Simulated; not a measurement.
# Calculated 17O NMR of the central transition for MgHOF

Cell: a Materials Project structure (computed, not necessarily an observed phase), atoms as given.

Space group Pnma (No. 62); a = 10.2186, b = 3.1273, c = 4.7257 Å.

```
site  Wyckoff  site symmetry       x       y       z
  Mg       4c            .m.  0.6318  0.7500  0.9886
   H       4c            .m.  0.4291  0.7500  0.5885
   O       4c            .m.  0.9504  0.7500  0.7114
   F       4c            .m.  0.7071  0.2500  0.7483
```

One atom of each set is listed.

Method: Kohn–Sham DFT, PBE, plane waves and PAW, scalar-relativistic, 420 eV cutoff, Γ-centred 2×7×5 k-points, Fermi–Dirac smearing 0.02 eV.

17O has I = 5/2 and Q = -25.58 mb (Pyykkö 2018); at 21.1 T its Larmor frequency is ν₀ = 121.8 MHz. Only the quadrupole interaction is simulated: positions count from each site's isotropic chemical shift, and J coupling is left out, as are shift anisotropy and dipolar coupling, which fast spinning averages.

Simulated pattern of one O site (fast magic-angle spinning, Gaussian broadening 0.2 kHz):

```
offset (kHz)  height
      -7.290       0
      -6.998       3
      -6.706       5
      -6.413       5
      -6.121       5
      -5.829       6
      -5.537       6
      -5.245       6
      -4.953       6
      -4.660      12
      -4.368      73
      -4.076      60
      -3.784      45
      -3.492      40
      -3.199      37
      -2.907      37
      -2.615      37
      -2.323      39
      -2.031      42
      -1.739      48
      -1.446      62
      -1.154     100
      -0.862      35
      -0.570       0
```

Q: Which |C_Q| and η does the pattern imply?

A: The pattern spans 6.13 kHz before broadening and its centre of gravity is at -2.82 kHz, which fixes P_Q; the places of the horns and steps fix η. That gives P_Q = 7.56 MHz, |C_Q| = 7.56 MHz and η = 0.05. The sign of C_Q can't be read from the pattern.

At O V_zz points along its shortest bond, to H (within 1°).

Cost: the run behind this (16 atoms in its input) took 8.7 s (wall time) on one thread of Intel Xeon 6975P-C (Granite Rapids). Command: `dft run input.yaml --threads 1 --pin off --max-ram 2560MiB --backend cpu --events-out ev --progress --plain --runs-dir out`. The host was shared, so the time is rough. The program was a development build.
